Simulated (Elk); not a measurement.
KCl (Sylvite):

```xyz
2
Lattice="0.0000 3.1465 3.1465 3.1465 0.0000 3.1465 3.1465 3.1465 0.0000" Properties=species:S:1:pos:R:3 pbc="T T T"
K     0.0000    0.0000    0.0000
Cl    3.1465    3.1465    3.1465
```

Base run:

```yaml
Program: Elk 11.2.3 (patched build)
Functional: PBE
Potentials_or_basis: APW+lo
rgkmax: 8
k_mesh: 7 × 7 × 7
Occupations: fermi-dirac, width 0.05 eV
Spin: no spin polarisation
```

Its results: band gap on the k mesh 5.21 eV, direct.

Question: The run is repeated on the same cell with these changes: functional from PBE to PBEsol. What comes out?

Answer: Band gap on the k mesh 5.05 eV, direct.

Not every run made on this cell is shown here.

Wall times with 2 atoms in the input: PBEsol band structure, 10 s; PBE band structure, 10 s. They ran on 2 threads of Arm Neoverse V2. Each time covers all that its run computed. The hosts were shared with other jobs, which can slow a run.
